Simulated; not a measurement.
# FeAgO2 (C2/m): equation of state

One table from this session's results is given with a row withheld; the runs are named, their logs left out.

Method: DFT PBE+U (U_eff = 4 eV on Fe 3d), scalar-relativistic, plane waves, PAW.

## The system as given

The structure is monoclinic, space group C2/m (No. 12). The conventional cell has a = 5.383 Å, b = 3.083 Å, c = 6.499 Å, α = 90.00°, β = 105.98°, γ = 90.00°. Around Fe (site symmetry 2/m) lie 6 O at 2.06 Å. Ag (site symmetry 2/m) has 2 O at 2.10 Å as nearest neighbours. O (site symmetry m) has 3 Fe at 2.06 Å and 1 Ag at 2.10 Å as nearest neighbours.

Cell or atoms stand a little off a more symmetric structure (R-3m at a tolerance of 0.3 Å), so results at this geometry aren't those of that ideal crystal.

As a file:

```
Fe Ag O
1.0
    -4.66176   -2.69147    0.00241
     1.54142   -2.66982    0.00000
     1.55147    0.89574    6.24687
Fe Ag O
2 2 4
Direct
  0.50000 0.00000 0.50000
  0.00000 0.50000 0.50000
  0.00000 0.00000 0.00000
  0.50000 0.50000 0.00000
  0.11323 0.00000 0.33629
  0.88677 0.00000 0.66371
  0.61323 0.50000 0.33629
  0.38677 0.50000 0.66371
```

This cell comes from an earlier session at PBE+U (U_eff = 4 eV on Fe 3d): 12.960 Å³/atom at 0.00 GPa, on a 6×8×4 mesh. The large moments point both ways and cancel.

Volume factors to run: 0.980, 1.020, 0.960, 1.040.

The first run:

input.yaml

```yaml
crystal:
  lattice:
    - [-4.6304716982, -2.6734040815, 0.0023986716]
    - [1.5310741804, -2.6518982705, 0.0]
    - [1.5410576763, 0.8897300642, 6.2049481063]
  atoms:
    - { symbol: Fe, position: [0.5, 0.0, 1.5], spin: 4.32 }
    - { symbol: Ag, position: [0.0, 0.0, 0.0] }
    - { symbol: O, position: [0.1132280555, 0.0, 0.3362897701] }
    - { symbol: O, position: [0.8867719445, 0.0, 2.6637102299] }
    - { symbol: Fe, position: [1.0, 0.5, 1.5], spin: -4.32 }
    - { symbol: Ag, position: [0.5, 0.5, 0.0] }
    - { symbol: O, position: [0.6132280554, 0.5, 0.3362897705] }
    - { symbol: O, position: [1.3867719446, 0.5, 2.6637102295] }
basis:
  ecutwfc: 420
  ecutrho_ratio: 4
kpoints:
  mp_grid: { grid: [6, 8, 4] }
hamiltonian:
  xc: pbe
  hubbard:
    sites:
      - { species: Fe, l: d, u_eff: 4.0, starting_ns: start.occupation_matrices }
    ns_hold: { iters: 6 }
scf:
  occupations: { method: gaussian, width: 0.05 }
  lower_state_search: "off"
output:
  forces: true
  stress: true
  eigenvalues: true
  populations: true
magnetization:
  spin_polarized: true
relax:
  f_tol: 0.01
  max_steps: 40
  cell: { stress_tol: 0.1, fix: [volume] }
```

start.occupation_matrices holds the open shells' occupation matrices from the neighbouring geometry.

Command:

```console
$ dft run input.yaml --threads 4 --pin off --max-ram 10240MiB --backend cpu --events-out ev --progress --plain --runs-dir out
```

Among the steps run: Scaling the volume by 0.980; At 1.020 of the relaxed volume; At 0.960 of the relaxed volume; Volume × 1.040.

One table of the session follows, with a row left open; its other results are not shown here.

It belongs to the step «Energy and pressure against volume». 

```
volume (Å³/atom)  energy (meV/atom)  pressure (GPa)  gap (eV)  moment of atom 1 (μB)
          12.441               8.61            5.52      1.11                   3.91
          12.701                  ?               ?         ?                      ?
          12.960               0.00            0.00      1.15                   3.93
          13.219               1.89           -2.32      1.16                   3.94
          13.478               7.42           -4.42      1.17                   3.95
```

**Question.** Estimate the row for volume (Å³/atom) = 12.701.

Worked estimate for «energy (meV/atom)». A straight line through the neighbours (12.441, 8.61) and (12.960, 0.00) gives 8.61 + (0.00 − 8.61) × (12.701 − 12.441) / (12.960 − 12.441) = 4.30; a parabola fitted to 3 rows on both sides gives 2.23.

As computed: energy (meV/atom): 2.07; pressure (GPa): 2.62; gap (eV): 1.13; moment of atom 1 (μB): 3.92. In «energy (meV/atom)» the line misses by +2.23 and the parabola by +0.16.

To keep in mind: Warnings in the runs' records: anti translation declined, stability check not made.

Time and hardware: 5 of the runs behind this (inputs of 8 atoms) needed 79 s to 1.9 min of wall time each (median 80 s), on 4 threads of Arm Neoverse V1. The hosts were shared, and the program was a development build.
